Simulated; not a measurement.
Wanted: the native input for a run.

```
Task                : single point
Functional          : PBE
Potentials or basis : built-in PAW
Cutoff              : 420 eV (not typed: the program's choice for these potentials)
k mesh              : 7 × 7 × 7
Occupations         : gaussian, width 0.028 eV
Spin                : no spin polarisation
```

The system is In2Pt (Damiaoite).

```
Pt In
1.0
     0.00000    3.18200    3.18200
     3.18200    0.00000    3.18200
     3.18200    3.18200    0.00000
Pt In
1 2
Cartesian
  0.0000 0.0000 0.0000
  4.7730 4.7730 4.7730
  1.5910 1.5910 1.5910
```

The input as run:

input.yaml

```yaml
crystal:
  lattice:
    - [0.0, 3.182, 3.182]
    - [3.182, 0.0, 3.182]
    - [3.182, 3.182, 0.0]
  atoms:
    - { symbol: Pt, position: [0.0, 0.0, 0.0] }
    - { symbol: In, position: [0.75, 0.75, 0.75] }
    - { symbol: In, position: [0.25, 0.25, 0.25] }
hamiltonian:
  xc: pbe
  pseudopotentials: { kind: paw }
kpoints:
  mp_grid: { grid: [7, 7, 7] }
scf:
  occupations: { method: gaussian, width: 0.028 }
output:
  forces: true
  stress: true
  eigenvalues: true
  write_density: true
  write_potential: true
  elf: true
  volumetric_format: npy
```

Potentials or basis: built-in PAW.

Run with:

```sh
$ dft run input.yaml --threads 2 --pin off --max-ram 5632MiB --backend cpu --events-out ev --progress --plain --runs-dir out
```

It gave:

```
Pressure               : 5.6 GPa
Band gap on the k mesh : none (metal or under the smearing width)
```

Wall time 1.3 s on 2 threads of Arm Neoverse V2, on a shared host, peak memory 0.35 GiB.
